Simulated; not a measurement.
MnSe (space group Fm-3m) relaxed with several functionals (plane waves to 420 eV, scalar-relativistic PAW, no spin-orbit coupling, symmetry kept). The database cell has 20.12 Å³/atom; its temperature or method isn't stated, so the comparison with it is no error of the functional. Collinear spin.

```csv
functional,conventional cell,V (Å³/atom),against the database cell (%),gap on mesh (eV),largest moment (μB)
PBE,"a = 5.382 Å, b = 5.382 Å, c = 5.382 Å, α = 90.00°, β = 90.00°, γ = 90.00°",19.48,-3.2,0.00,4.18
PBEsol,"a = 5.246 Å, b = 5.246 Å, c = 5.246 Å, α = 90.00°, β = 90.00°, γ = 90.00°",18.05,-10.3,0.00,3.98
PBE+D3(BJ),"a = 5.258 Å, b = 5.258 Å, c = 5.258 Å, α = 90.00°, β = 90.00°, γ = 90.00°",18.17,-9.7,0.00,4.01
```

The cell holds one magnetic atom, so it can only be ferromagnetic; an antiferromagnetic order may lie lower.

Time and hardware: 3 of the runs behind this (inputs of 2 atoms) took 50 to 64 s of wall time each, on one thread of Arm Neoverse V1. The hosts were shared with other jobs. The program was a development build.
